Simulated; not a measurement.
# LuPd3, one cell by several methods

```
Lu Pd
1.0
     4.02900    0.00000    0.00000
     0.00000    4.02900    0.00000
     0.00000    0.00000    4.02900
Lu Pd
1 3
Direct
  0.00000 0.00000 0.00000
  0.00000 0.50000 0.50000
  0.50000 0.00000 0.50000
  0.50000 0.50000 0.00000
```

Atoms are numbered in the order listed.

The geometry is COD entry 1523562, unchecked; take it as a test cell.

Spin polarisation is left out, and whether a magnetic state lies lower isn't shown here.

No spin–orbit coupling, which matters for the heavy atoms here.

All numbers are computed: DFT, PBE, PAW with the program's default frozen-core files, scalar-relativistic; DFT, PBE, all-electron PAW with datasets made for the crystal, scalar-relativistic; DFT, PBE, all-electron LAPW, scalar-relativistic.

For PAW: a Γ-centred 10×10×10 k mesh, Fermi–Dirac smearing of 0.05 eV, cutoff 420 eV, no spin polarisation. The crystal-made all-electron datasets (AE datasets) take a cutoff of 340 eV at this cell. LAPW targets a basis error of 1 meV/atom. The runs share mesh, smearing and spin set-up. Plane-wave (PAW) pressures include the program's estimate of the Pulay term.

Stress and pressure are positive in compression.

Spin–orbit coupling is left out, which moves gradients at and beside heavy atoms by some per cent and at worst by a factor of two.

In a metal, gradients converge slowly with the k mesh: the values move by tens of per cent from one mesh to another, at times in sign, so only the comparison on one mesh counts.

Levels count from the Fermi level.

```csv
quantity,PAW,AE datasets,LAPW
pressure (GPa),6.62,6.59,6.59
highest filled level at M (eV),-0.888,-0.887,-0.886
lowest empty level at M (eV),2.110,2.109,2.109
highest filled level at Γ (eV),-0.405,-0.400,-0.401
lowest empty level at Γ (eV),0.049,0.049,0.049
field gradient Vzz at Pd2 (10²¹ V/m²),-7.91,-7.83,–
```

PAW's pressure differs from the LAPW value by +0.03 GPa.

Timing: 3 timed runs behind this (inputs of 4 atoms) needed 26 s to 1.7 min of wall time each, on one thread of Intel Xeon Platinum 8488C (Sapphire Rapids). Launch command: `dft run input.yaml --threads 1 --pin off --max-ram 4096MiB --backend cpu --events-out ev --progress --plain --runs-dir out`. The hosts were shared, and the program was a development build.
